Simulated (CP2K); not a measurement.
# Mn (P6_3/mmc) in CP2K: reference runs, part 2 of 2

CP2K 2026.2. Earlier steps stand in the parts before.

## (3) Single point, PBE, collinear spin, ferromagnetic start (atoms moved at random, drawn with an rms of 0.05 Å)

The input, mn_scf.inp:

```
&GLOBAL
  PROJECT mn_scf
  RUN_TYPE ENERGY_FORCE
  PRINT_LEVEL LOW
&END GLOBAL
&FORCE_EVAL
  METHOD QS
  STRESS_TENSOR ANALYTICAL
  &DFT
    BASIS_SET_FILE_NAME BASIS_MOLOPT_UCL
    POTENTIAL_FILE_NAME GTH_POTENTIALS
    UKS T
    MULTIPLICITY 9
    &MGRID
      CUTOFF 500
      REL_CUTOFF 60
      NGRIDS 5
    &END MGRID
    &QS
      METHOD GPW
      EPS_DEFAULT 1.0E-10
    &END QS
    &KPOINTS
      SCHEME MONKHORST-PACK 12 12 7
      GAMMA_CENTERED T
      SYMMETRY T
      SYMMETRY_BACKEND SPGLIB
    &END KPOINTS
    &SCF
      SCF_GUESS ATOMIC
      EPS_SCF 1.0E-6
      MAX_SCF 150
      ADDED_MOS 16 24
      CHOLESKY OFF
      EPS_EIGVAL 1.0E-7
      &DIAGONALIZATION ON
        ALGORITHM STANDARD
      &END DIAGONALIZATION
      &MIXING ON
        METHOD PULAY_MIXING
        ALPHA 0.4
        BETA 1.5
        NBUFFER 6
      &END MIXING
      &SMEAR ON
        METHOD FERMI_DIRAC
        ELECTRONIC_TEMPERATURE [K] 580.226
      &END SMEAR
    &END SCF
    &XC
      &XC_FUNCTIONAL PBE
      &END XC_FUNCTIONAL
    &END XC
    &PRINT
      &KPOINTS ON
      &END KPOINTS
      &MULLIKEN ON
      &END MULLIKEN
      &MO ON
        ENERGIES T
        OCCUPATION_NUMBERS T
        &EACH
          QS_SCF 0
        &END EACH
        ADD_LAST NUMERIC
      &END MO
      &LOWDIN ON
      &END LOWDIN
      &HIRSHFELD ON
        SHAPE_FUNCTION DENSITY
      &END HIRSHFELD
      &E_DENSITY_CUBE ON
        STRIDE 2
      &END E_DENSITY_CUBE
      &V_HARTREE_CUBE ON
        STRIDE 2
      &END V_HARTREE_CUBE
      &ELF_CUBE ON
        STRIDE 2
      &END ELF_CUBE
    &END PRINT
  &END DFT
  &SUBSYS
    &CELL
      ABC 2.4836457705 2.4836457706 4.0261950000
      ALPHA_BETA_GAMMA 90.0000000000 90.0000000000 120.0000000005
      PERIODIC XYZ
    &END CELL
    &COORD
      SCALED
      Mn  0.3406050000 0.6765870000 0.2463550000
      Mn  0.7231940000 0.3678500000 0.7501900000
    &END COORD
    &KIND Mn
      BASIS_SET TZVP-MOLOPT-SR-GTH-q15
      POTENTIAL GTH-PBE-q15
      MAGNETIZATION 4.0
    &END KIND
    &PRINT
      &ATOMIC_COORDINATES ON
      &END ATOMIC_COORDINATES
      &CELL ON
      &END CELL
    &END PRINT
  &END SUBSYS
  &PRINT
    &FORCES ON
    &END FORCES
    &STRESS_TENSOR ON
    &END STRESS_TENSOR
  &END PRINT
&END FORCE_EVAL
```

Potentials or basis: GTH_POTENTIALS Mn GTH-PBE-q15; TZVP-MOLOPT-SR-GTH basis.

On the command line:

```sh
OMP_NUM_THREADS=1 cp2k.psmp -i mn_scf.inp -o mn_scf.out
```

mn_scf.out:

```text

 CP2K| version string:                                       CP2K version 2026.2
 CP2K| Input file name                                                mn_scf.inp

 GLOBAL| Force Environment number                                              1
 GLOBAL| Basis set file name                                    BASIS_MOLOPT_UCL
 GLOBAL| Potential file name                                      GTH_POTENTIALS
 GLOBAL| MM Potential file name                                     MM_POTENTIAL
 GLOBAL| Coordinate file name                                      __STD_INPUT__
 GLOBAL| Method name                                                        CP2K
 GLOBAL| Project name                                                     mn_scf
 GLOBAL| Run type                                                   ENERGY_FORCE
 GLOBAL| FFT library                                                       FFTW3
[... 8 lines left out ...]
 GLOBAL| CPU model name                                                  UNKNOWN

 CELL| Volume [angstrom^3]:                                            21.508234
 CELL| Vector a [angstrom]:       2.484     0.000     0.000   |a| =     2.483646
 CELL| Vector b [angstrom]:      -1.242     2.151     0.000   |b| =     2.483646
 CELL| Vector c [angstrom]:       0.000     0.000     4.026   |c| =     4.026195
 CELL| Angle (b,c), alpha [degree]:                                    90.000000
 CELL| Angle (a,c), beta  [degree]:                                    90.000000
 CELL| Angle (a,b), gamma [degree]:                                   120.000000
 CELL| Numerically orthorhombic:                                              NO
 CELL| Periodicity                                                           XYZ

 CELL_REF| Volume [angstrom^3]:                                        21.508234
 CELL_REF| Vector a [angstrom     2.484     0.000     0.000   |a| =     2.483646
 CELL_REF| Vector b [angstrom    -1.242     2.151     0.000   |b| =     2.483646
 CELL_REF| Vector c [angstrom     0.000     0.000     4.026   |c| =     4.026195
 CELL_REF| Angle (b,c), alpha [degree]:                                90.000000
 CELL_REF| Angle (a,c), beta  [degree]:                                90.000000
 CELL_REF| Angle (a,b), gamma [degree]:                               120.000000
 CELL_REF| Numerically orthorhombic:                                          NO
 CELL_REF| Periodicity                                                       XYZ
[... 9 lines left out ...]
 TOTAL NUMBERS AND MAXIMUM NUMBERS

  Total number of            - Atomic kinds:                                   1
                             - Atoms:                                          2
                             - Shell sets:                                     2
                             - Shells:                                        22
                             - Primitive Cartesian functions:                 12
                             - Cartesian basis functions:                     82
[... 737 lines left out ...]

  Integrated spin density:                                          0.0000007646
  Integrated absolute spin density:                                 0.0000010810

 The sum of alpha and beta density is written in Cube    file format to the file:

 mn_scf-ELECTRON_DENSITY-1_0.cube

 The spin density is written in Cube    file format to the file:

 mn_scf-SPIN_DENSITY-1_0.cube

 !-----------------------------------------------------------------------------!
                     Mulliken Population Analysis

 #  Atom  Element  Kind  Atomic population (alpha,beta) Net charge  Spin moment
       1     Mn       1         7.500014     7.500014    -0.000028     0.000000
       2     Mn       1         7.499986     7.499986     0.000028     0.000001
 # Total charge and spin       15.000000    15.000000    -0.000000     0.000001

 !-----------------------------------------------------------------------------!

 !-----------------------------------------------------------------------------!
                           Hirshfeld Charges

  #Atom  Element  Kind  Ref Charge     Population       Spin moment  Net charge
      1       Mn     1      15.000    7.500   7.500            0.000     -0.000
      2       Mn     1      15.000    7.500   7.500            0.000      0.000

  Total Charge                                                           -0.000
 !-----------------------------------------------------------------------------!

 LOWDIN POPULATION ANALYSIS

 #  Atom  Element  Kind  Atomic population (alpha,beta) Net charge  Spin moment
       1     Mn       1         7.500000     7.500000    -0.000000     0.000000
       2     Mn       1         7.500000     7.500000     0.000000     0.000001
 # Total charge and spin       15.000000    15.000000    -0.000000     0.000001

               ----- ELF is computed on the real space grid -----

 ELF is written in Cube    file format to the file:

 mn_scf-ELF_S1-1_0.cube

 ELF is written in Cube    file format to the file:

 mn_scf-ELF_S2-1_0.cube

 ENERGY| Total FORCE_EVAL ( QS ) energy [hartree]           -208.226114638291477

 FORCES| Atomic forces [hartree/bohr]
 FORCES|   Atom     x               y               z               |f|
 FORCES|      1  3.49318178E-03  1.73622623E-03  1.85589663E-04   3.90528411E-03
 FORCES|      2 -3.42413914E-03 -2.37539627E-03 -6.46640550E-04   4.21727167E-03
 FORCES| Sum     6.90426336E-05 -6.39170048E-04 -4.61050887E-04
 FORCES| Total atomic force                                       7.91121454E-04

 STRESS| Analytical stress tensor [bar]
 STRESS|                        x                   y                   z
 STRESS|      x        5.21913712767E+03   1.27899183100E+04   2.30042288580E+03
 STRESS|      y        1.27899183100E+04  -9.43642712745E+03   1.32021261505E+03
 STRESS|      z        2.30042288580E+03   1.32021261505E+03  -1.60013368082E+04
 STRESS| 1/3 Trace                                            -6.73954226932E+03
 STRESS| Determinant                                           3.52412427383E+12

 STRESS| Eigenvectors and eigenvalues of the analytical stress tensor [bar]
 STRESS|                        1                   2                   3
 STRESS| Eigenvalues  -1.68492200240E+04  -1.62447428294E+04   1.28753360455E+04
 STRESS|      x          -0.502789844704     -0.069806755338      0.861585392734
 STRESS|      y           0.864210652170     -0.061928540994      0.499304320517
 STRESS|      z           0.018501911772      0.995636415927      0.091464783065
```

It took 10 min on 1 thread of Arm Neoverse V1, shared host; peak memory 0.72 GiB.

What came out:

| Item | Value |
| --- | --- |
| Free energy | -5666.1207 eV |
| Pressure | -0.7 GPa |
| Largest force | 0.217 eV/Å |
| Net moment | 0.00 μB per cell |
| Absolute moment | 0.00 μB per cell |

Forces in eV/Å, atoms in the order of the input:
```
Mn   0.180  0.089  0.010
Mn  -0.176 -0.122 -0.033
```

Stress tensor (GPa, compression positive):
```
 0.52  1.28  0.23
 1.28 -0.94  0.13
 0.23  0.13 -1.60
```

Caveat: the starting moments collapsed, and a magnetic state may lie lower; the basis of atomic orbitals isn't converged, which shifts pressures, moduli and gaps.
